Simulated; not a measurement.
TlS:

```
Tl S
1.0
     3.59564    0.00000    0.00000
     0.00000    3.59564    0.00000
     0.00000    0.00000    3.59564
Tl S
1 1
Direct
  0.50000 0.50000 0.50000
  0.00000 0.00000 0.00000
```

The cell comes from a database or a generator and needn't be the stable form of this composition.

* Program: an electronic-structure code
* Task: relaxation of cell and atoms
* Functional: PBEsol
* Dispersion: D3(BJ)
* Potentials or basis: built-in PAW
* Cutoff: 420 eV (not typed: the program's choice for these potentials)
* k mesh: 7 × 7 × 7
* Occupations: fermi-dirac, width 0.05 eV
* Spin: no spin polarisation

At the start: volume 23.24 Å³/atom.

Q: How do energy, volume and symmetry change on relaxing?

A: It ends after 5 steps and the volume is 20.67 Å³/atom (-11.1 %); space group Pm-3m (No. 221, to 0.05 Å).

The path:
```tsv
step	energy change (eV)	largest force (eV/Å)	volume (Å³)
1	0.0000	0.0000	46.49
2	-0.1047	0.0000	40.64
3	-0.1069	0.0000	41.52
4	-0.1071	0.0000	41.33
5	-0.1062	0.0000	41.33
```

Final structure:
```xyz
2
Lattice="3.4575 0.0000 0.0000 0.0000 3.4575 0.0000 0.0000 0.0000 3.4575" Properties=species:S:1:pos:R:3 pbc="T T T"
Tl    1.7288    1.7288    1.7288
S     0.0000    0.0000    0.0000
```

Caveat: the plane-wave basis is chosen anew once the cell has moved, so the energies of steps on either side of that aren't comparable; pairwise dispersion overbinds metals, which lowers pressure and volume; the PAW data sets come from PBE, with cores solved anew for the run's functional, which leaves a small shift of forces and pressure.

The PBEsol+D3(BJ) cell relaxation behind this (2 atoms in its input) took 2.2 s of wall time on 2 threads of Intel Xeon 6975P-C (Granite Rapids), with a peak memory of 0.35 GiB. The command was `dft run input.yaml --threads 2 --pin off --max-ram 5632MiB --backend cpu --events-out ev --progress --plain --runs-dir out`. The host was shared, and the program was a development build.
